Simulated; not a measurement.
CaHBr:

```xyz
6
Lattice="3.8580 0.0000 0.0000 0.0000 3.8580 0.0000 0.0000 0.0000 7.9110" Properties=species:S:1:pos:R:3 pbc="T T T"
Br    1.9290    0.0000    2.6106
Br    0.0000    1.9290    5.3004
Ca    1.9290    0.0000    6.8035
Ca    0.0000    1.9290    1.1075
H     1.9290    1.9290    0.0000
H     0.0000    0.0000    0.0000
```

| Quantity | Value |
| --- | --- |
| Program | unnamed code |
| Task | relaxation of cell and atoms |
| Functional | r2SCAN |
| Potentials or basis | built-in PAW |
| Cutoff | 500 eV (not typed: the program's choice for these potentials) |
| k mesh | 7 × 7 × 4 |
| Occupations | fermi-dirac, width 0.05 eV |
| Spin | no spin polarisation |

At the start: volume 19.62 Å³/atom.

How do energy, volume and symmetry change on relaxing?

It ends after 8 steps and the volume is 20.16 Å³/atom (+2.7 %); space group P4/nmm (No. 129, to 0.05 Å).

Step by step:
```tsv
step	energy change (eV)	largest force (eV/Å)	volume (Å³)
1	0.0000	1.2474	117.75
2	-0.2124	0.2741	120.06
3	-0.2305	0.0360	118.38
4	-0.2335	0.0101	118.87
5	-0.2365	0.0268	120.01
6	-0.2369	0.0083	120.55
7	-0.2369	0.0020	120.94
8	-0.2376	0.0019	120.94
```

Final structure:
```xyz
6
Lattice="3.8338 0.0000 0.0000 0.0000 3.8338 0.0000 0.0000 0.0000 8.2281" Properties=species:S:1:pos:R:3 pbc="T T T"
Br    1.9169    0.0000    2.6344
Br    0.0000    1.9169    5.5937
Ca    1.9169    0.0000    6.9334
Ca    0.0000    1.9169    1.2947
H     1.9169    1.9169    0.0000
H     0.0000    0.0000    0.0000
```

Caveat: the plane-wave basis is chosen anew once the cell has moved, so the energies of steps on either side of that aren't comparable; the PAW data sets come from PBE, with cores solved anew for the run's functional, which leaves a small shift of forces and pressure.

Time and hardware: the r2SCAN cell relaxation behind this (6 atoms in its input) took 2.1 min of wall time on 2 threads of Intel Xeon at 2.5 GHz (Skylake/Cascade Lake), with a peak memory of 0.69 GiB. Launch command: `dft run input.yaml --threads 2 --pin off --max-ram 5632MiB --backend cpu --events-out ev --progress --plain --runs-dir out`. The host was shared with other jobs. The program was a development build.
